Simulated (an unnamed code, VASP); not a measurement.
## TiB in VASP and in the unnamed code

```
Ti B
1.0
     0.00000    2.10100    2.10100
     2.10100    0.00000    2.10100
     2.10100    2.10100    0.00000
Ti B
1 1
Direct
  0.75000 0.75000 0.75000
  0.00000 0.00000 0.00000
```

Alike in both runs: task relaxation of cell and atoms; functional PBEsol; k mesh 8 × 8 × 8; occupations gaussian, width 0.1 eV; no spin polarisation.

```csv
,VASP,unnamed code
version,VASP 6.6.1,unnamed code
potentials or method,"VASP PAW PBE potentials, release 64 (Ti_sv, B)","scalar-relativistic, plane waves, PAW"
plane-wave cutoff (eV),600,420
valence electrons in the cell,15,15
```

The unnamed code gave:

| Quantity | Value |
| --- | --- |
| gap on the k mesh at the Fermi level, each at its own relaxed structure (eV) | none |
| relaxed volume (Å³/atom) | 14.77 |
| relaxed cell length with the largest relative difference (Å) | 3.470 |
| energy change over the relaxation (meV/atom) | -1368 |

Problem. Estimate VASP's values.

Solution. gap on the k mesh at the Fermi level, each at its own relaxed structure (eV): none; relaxed volume (Å³/atom): 14.74; relaxed cell length with the largest relative difference (Å): 3.467; energy change over the relaxation (meV/atom): -1365.

A gap of «none» marks a metal or a gap that the smearing closes.

Caveats: the volume moved by over 15 % (VASP); the PAW data sets were made with another functional, which shifts forces and pressure a little (VASP); the volume moved by +59 % from the deposited cell, more than functionals usually miss. Zero-point motion and thermal expansion aren't in these numbers.

Time and hardware:

- unnamed code: 8.8 s of wall time on 1 thread of an Arm Neoverse V2, started by `dft run input.yaml --threads 1 --pin off --max-ram 2560MiB --backend cpu --events-out ev --progress --plain --runs-dir out`.

Each time is that of a single run on a host shared with other jobs, which can slow it. The unnamed code's time covers its whole relaxation, of 9 steps. The unnamed code was a development build. These times show the scale of the cost.
